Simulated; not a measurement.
YSe:

```
Y Se
1.0
     0.00000    2.85150    2.85150
     2.85150    0.00000    2.85150
     2.85150    2.85150    0.00000
Y Se
1 1
Direct
  0.50000 0.50000 0.50000
  0.00000 0.00000 0.00000
```

| Quantity | Value |
| --- | --- |
| Program | unnamed code |
| Task | single point |
| Functional | PBE |
| Potentials or basis | built-in PAW |
| Cutoff | 420 eV (not typed: the program's choice for these potentials) |
| k mesh | 8 × 8 × 8 |
| Occupations | fermi-dirac, width 0.05 eV |
| Spin | no spin polarisation |

On this cell: pressure 3.1 GPa; largest force zero by symmetry; band gap on the k mesh none (metal or under the smearing width).

The same run follows on a disturbed copy (atoms moved at random, drawn with an rms of 0.05 Å):

```xyz
2
Lattice="0.0000 2.8515 2.8515 2.8515 0.0000 2.8515 2.8515 2.8515 0.0000" Properties=species:S:1:pos:R:3 pbc="T T T"
Y     2.8639    2.8707    2.8731
Se    0.0629    0.0015    0.0346
```

Problem. What changes?

Solution. The energy (extrapolated to zero smearing) moves by +5.4 meV/atom; pressure 3.2 GPa; largest force 0.388 eV/Å; band gap on the k mesh none (metal or under the smearing width).

Forces on the atoms (eV/Å):
```
Y    0.356 -0.124  0.091
Se  -0.356  0.124 -0.091
```

Stress tensor (GPa, compression positive):
```
 3.37  0.03 -0.02
 0.03  3.09  0.01
-0.02  0.01  3.07
```

Cost: of two timed runs behind this (PBE single point; inputs of 2 atoms), the shorter took 1.9 s of wall time and the longer 16 s, on one thread of Intel Xeon at 2.3 GHz. Launch command: `dft run input.yaml --threads 1 --pin off --max-ram 3584MiB --backend cpu --events-out ev --progress --plain --runs-dir out`. The hosts were shared, and the program was a development build.
